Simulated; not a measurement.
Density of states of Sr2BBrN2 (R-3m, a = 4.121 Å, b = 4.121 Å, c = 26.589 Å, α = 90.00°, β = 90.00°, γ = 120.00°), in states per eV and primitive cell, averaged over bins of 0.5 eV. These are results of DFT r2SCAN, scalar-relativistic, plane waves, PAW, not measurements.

Settings: cutoff 500 eV, Γ-centred mesh 6×6×6 on the computed 6-atom cell, Gaussian smearing of 0.02 eV; no spin polarisation.

The cell is relaxed at this level. The states (both spins) are summed by tetrahedra on a 9×9×9 mesh at the self-consistent density. Energies are bin centres; the table starts no lower than −8 eV and ends at 6 eV, or lower where the solved bands end.

The gap is 2.84 eV at this level, with the zero inside it.

```tsv
E − E_F (eV)	total	N 2p	Br 4p	B 2p	Sr 5s
-5.60	3.08	0.66	1.90	0.02	0.23
-5.10	5.20	1.23	3.15	0.06	0.23
-4.60	5.35	1.42	3.05	0.16	0.07
-4.10	8.45	3.57	2.90	1.40	0.12
-3.60	5.91	3.71	0.39	1.39	0.02
-3.10	0.00	0.00	0.00	0.00	0.00
-2.60	0.00	0.00	0.00	0.00	0.00
-2.10	2.50	2.19	0.03	0.00	0.08
-1.60	5.50	5.02	0.04	0.00	0.06
-1.10	0.00	0.00	0.00	0.00	0.00
-0.60	0.00	0.00	0.00	0.00	0.00
-0.10	0.00	0.00	0.00	0.00	0.00
0.40	0.00	0.00	0.00	0.00	0.00
0.90	0.00	0.00	0.00	0.00	0.00
1.40	0.02	0.00	0.00	0.00	0.01
1.90	0.24	0.01	0.01	0.00	0.13
2.40	0.54	0.05	0.02	0.02	0.25
2.90	2.04	0.21	0.02	0.22	0.29
3.40	5.04	0.41	0.02	0.54	0.43
3.90	4.71	0.26	0.02	0.32	0.63
4.40	4.71	0.17	0.04	0.21	0.61
4.90	5.36	0.17	0.03	0.27	0.45
5.40	5.91	0.21	0.03	0.33	0.41
```

The columns after the total are the main Löwdin projections on the occupied valence shells of the potentials; 5 others are left out. The rest of the total lies in those, in shells that are empty in the free atom, which aren't projected, and between the atoms.

Whether Sr2BBrN2 exists in this form wasn't checked.

Cost: 1 run of about 4.3 core-minutes, on AMD EPYC (Zen 3) (shared hosts).